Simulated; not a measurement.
WS2 (Tungstenite):

```xyz
6
Lattice="3.1800 0.0000 0.0000 -1.5900 2.7540 0.0000 0.0000 0.0000 12.5000" Properties=species:S:1:pos:R:3 pbc="T T T"
W     1.5900    0.9180    9.3750
W     0.0000    1.8360    3.1250
S     1.5900    0.9180    4.6875
S     0.0000    1.8360   10.9375
S     1.5900    0.9180    1.5625
S     0.0000    1.8360    7.8125
```

```yaml
Program: an electronic-structure code
Task: relaxation of cell and atoms
Functional: BLYP
Potentials_or_basis: built-in PAW
Cutoff: "420 eV (not typed: the program's choice for these potentials)"
k_mesh: 10 × 10 × 3
Occupations: fermi-dirac, width 0.05 eV
Spin: no spin polarisation
```

At the start: volume 18.24 Å³/atom.

Question: How do energy, volume and symmetry change on relaxing?

Answer: It ends after 30 steps and the volume is 30.38 Å³/atom (+66.5 %); space group P6_3/mmc (No. 194, to 0.05 Å).

Step by step:
| step | energy change (eV) | largest force (eV/Å) | volume (Å³) |
| --- | --- | --- | --- |
| 1 | 0.0000 | 0.5269 | 109.47 |
| 2 | -0.1719 | 0.3609 | 126.45 |
| 3 | -0.3050 | 0.1424 | 125.75 |
| 4 | -0.3230 | 0.0477 | 128.15 |
| 5 | -0.3322 | 0.0250 | 131.93 |
| 6 | -0.3334 | 0.0086 | 133.86 |
| 7 | -0.3334 | 0.0022 | 134.03 |
| 8 | -0.3482 | 0.0042 | 134.03 |
| 9 | -0.3571 | 0.0045 | 138.35 |
| 10 | -0.3638 | 0.0799 | 143.97 |
| 11 | -0.3675 | 0.0146 | 148.00 |
| 12 | -0.3681 | 0.0004 | 150.04 |
| 13 | -0.3678 | 0.0217 | 152.52 |
| 14 | -0.3680 | 0.0033 | 151.97 |
| 15 | -0.3681 | 0.0021 | 151.73 |
| 16 | -0.3740 | 0.0026 | 151.73 |
| 17 | -0.3754 | 0.0024 | 153.81 |
| 18 | -0.3779 | 0.0513 | 159.42 |
| 19 | -0.3787 | 0.0044 | 161.09 |
| 20 | -0.3790 | 0.0596 | 166.58 |
| 21 | -0.3794 | 0.0086 | 166.70 |
| 22 | -0.3794 | 0.0002 | 167.24 |
| 23 | -0.3792 | 0.0015 | 168.00 |
| 24 | -0.3826 | 0.0011 | 168.00 |
| 25 | -0.3832 | 0.0153 | 171.55 |
| 26 | -0.3834 | 0.0512 | 177.20 |
| 27 | -0.3836 | 0.0242 | 178.72 |
| 28 | -0.3834 | 0.0099 | 181.81 |
| 29 | -0.3833 | 0.0014 | 182.30 |
| 30 | -0.3853 | 0.0017 | 182.30 |

Final structure:
```cif
data_structure
_symmetry_space_group_name_H-M 'P 1'
_symmetry_Int_Tables_number 1
_cell_length_a 3.2599
_cell_length_b 3.2599
_cell_length_c 19.8077
_cell_angle_alpha 90.000
_cell_angle_beta 90.000
_cell_angle_gamma 120.000
_cell_volume 182.30
loop_
_atom_site_label
_atom_site_type_symbol
_atom_site_fract_x
_atom_site_fract_y
_atom_site_fract_z
_atom_site_occupancy
W1 W 0.66667 0.33333 0.75000 1
W2 W 0.33333 0.66667 0.25000 1
S1 S 0.66667 0.33333 0.32936 1
S2 S 0.33333 0.66667 0.82936 1
S3 S 0.66667 0.33333 0.17064 1
S4 S 0.33333 0.66667 0.67064 1
```

Caveat: the volume moved by over 15 %; the plane-wave basis is chosen anew once the cell has moved, so the energies of steps on either side of that aren't comparable; this functional lacks dispersion, which binds the layers, so the pressure and a relaxed spacing across them are unreliable, and here the layers came unbound; the volume moved by +67 % from the deposited cell, more than functionals usually miss; the PAW data sets come from PBE, with cores solved anew for the run's functional, which leaves a small shift of forces and pressure.

Time and hardware: the BLYP cell relaxation behind this (6 atoms in its input) took 3.6 min (wall time) on 2 threads of Intel Xeon at 2.5 GHz (Skylake/Cascade Lake), with a peak memory of 0.54 GiB. Command: `dft run input.yaml --threads 2 --pin off --max-ram 5632MiB --backend cpu --events-out ev --progress --plain --runs-dir out`. The host was shared, so the time is rough. The program was a development build.
